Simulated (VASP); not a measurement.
Here is a VASP 6.6.1 calculation.

The input INCAR:

```
SYSTEM = MoWSe4
  ALGO = Fast
  EDIFF = 1E-6
  ENCUT = 520
  GGA = PS
  ISIF = 2
  ISMEAR = 0
  LASPH = .TRUE.
  LCHARG = .FALSE.
  LREAL = .FALSE.
  LWAVE = .FALSE.
  NBANDS = 35
  NELM = 100
  PREC = Accurate
  SIGMA = 0.02
```

File KPOINTS:

```
k-points
0
G
  9 9 2
  0 0 0
```

POSCAR

```
MoWSe4
1.0
    3.2699627949      0.0000000000      0.0000000000
   -1.6349813974      2.8318708498      0.0000000000
    0.0000000000      0.0000000000     13.1732968821
Mo W Se
1 1 4
Direct
    0.0000000000      0.0000000000      0.5000000000
    0.3333333333      0.6666666667      0.0000000000
    0.0000000000      0.0000000000      0.1271448861
    0.3333333333      0.6666666667      0.3736741332
    0.3333333333      0.6666666667      0.6263258668
    0.0000000000      0.0000000000      0.8728551139
```

Potentials or basis: VASP PAW PBE potentials, release 64 (Mo_sv, W_sv, Se).

Command:

```console
$ cat potpaw_PBE.64/Mo_sv/POTCAR potpaw_PBE.64/W_sv/POTCAR potpaw_PBE.64/Se/POTCAR > POTCAR
$ mpirun -np 1 vasp_std > vasp.out
```

**Question.** What does it give for the band gap on the k mesh?

**Answer.** 1.04 eV, indirect (least direct gap 1.36 eV).

**Question.** Estimate the largest force.

**Answer.** 0.059 eV/Å.

**Question.** Predict the pressure.

**Answer.** 0.4 GPa.

Forces on the atoms (eV/Å):
```
Mo   0.000  0.000  0.000
W    0.000  0.000  0.000
Se   0.000  0.000  0.059
Se   0.000  0.000 -0.043
Se   0.000  0.000  0.043
Se   0.000  0.000 -0.059
```

Caveat: the PAW data sets were made with another functional, which shifts forces and pressure a little; spin-orbit coupling is left out, which moves the levels of the heavy elements; an odd mesh through Γ misses points on the zone boundary, where band edges often lie; this functional lacks dispersion, which binds the layers, so the pressure and a relaxed spacing across them are unreliable.

Cost: the PBEsol single point behind this (6 atoms in its input) took 62 s of wall time on one MPI rank of Intel Xeon Platinum 8488C (Sapphire Rapids). The host was shared with other jobs, which can slow a run.
